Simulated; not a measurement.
**YSb (Fm-3m)**

The calculation used DFT PBE, scalar-relativistic, plane waves, PAW.

Cutoff 420 eV; k points 12×12×12 on the computed 2-atom cell (Γ-centred); Gaussian smearing, width 0.10 eV; no spin polarisation.

The structure is relaxed at this level of theory with its symmetry kept. Whether it is the stable form of this composition wasn't checked.

It takes space group Fm-3m (No. 225, cubic). The conventional cell has a = 6.204 Å, b = 6.204 Å, c = 6.204 Å, α = 90.00°, β = 90.00°, γ = 90.00°. Around Y (site symmetry m-3m) lie 6 Sb at 3.10 Å. Sb (site symmetry m-3m) has 6 Y at 3.10 Å as nearest neighbours.

| Item | Value |
| --- | --- |
| Volume per atom | 29.85 Å³ |
| Formation energy from the elements' standard states (uncorrected) | -1.182 eV/atom |
| Kohn–Sham band gap | none (metal) |
| Density of states at the Fermi level | 0.28 states/eV per cell |
| Löwdin character within 0.5 eV of the Fermi level | Y 4d 60 %, Sb 5p 37 % |
| Bader charges (e) | Y (1 in the cell) 1.63, Sb (1 in the cell) -1.63 |

Spin-orbit coupling is left out, which matters for the bands of heavy elements.

Cost: 3 timed runs behind this (inputs of 2 atoms) took 7.2 to 21 s of wall time each, on one thread of Arm Neoverse V1 (where recorded). Of these: PBE single point, 21 s. Some hosts were shared, and the program was a development build.
